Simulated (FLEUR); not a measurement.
## LiBr under changes of volume

One of the cells (20.812 Å³/atom); the others are scaled copies at fixed shape and fractional positions:

```xyz
2
Lattice="0.0000 2.7506 2.7506 2.7506 0.0000 2.7506 2.7506 2.7506 0.0000" Properties=species:S:1:pos:R:3 pbc="T T T"
Br    2.7506    2.7506    2.7506
Li    0.0000    0.0000    0.0000
```

- Program: FLEUR MaX-R8.1 (later development tree)
- Functional: LDA
- Potentials or basis: all-electron
- Basis: FLAPW
- Kmax: 4.1 1/bohr
- k mesh: 8 × 8 × 8
- Occupations: fermi-dirac, width 0.05 eV
- Spin: no spin polarisation

```tsv
volume (Å³/atom)	energy over the lowest point (meV/atom)	gap on the mesh (eV)
19.563	0.00	4.93
19.979	4.23	4.83
20.812	16.55	4.65
21.644	33.07	4.48
22.060	?	?
```

**Question.** What does the run at 22.060 Å³/atom give?

**Answer.** Energy over the lowest point 42.61 meV/atom; gap on the mesh 4.41 eV.

Worked out: A Birch-Murnaghan fit of order 2 (a polynomial in V^(-2/3)) to the other rows has no minimum within the range. It gives 42.65 meV/atom at 22.060 Å³/atom, against the run's 42.61. A straight line through the other rows of the gap, of slope -4.44 eV per unit of ln V (its deformation potential), extrapolates to 4.39 eV, against the run's 4.41.

Energies are extrapolated to zero smearing.

Spin-orbit coupling on Br is left out.

Cost: 5 timed runs behind this (LDA equation of state; inputs of 2 atoms) took 24 to 28 s of wall time each (median 25 s), on one thread of Intel Xeon Platinum 8259CL (Skylake/Cascade Lake). Launch command: `inpgen -f crystal.txt -profile fastHighL; fleur_MPI`. The hosts were shared with other jobs.
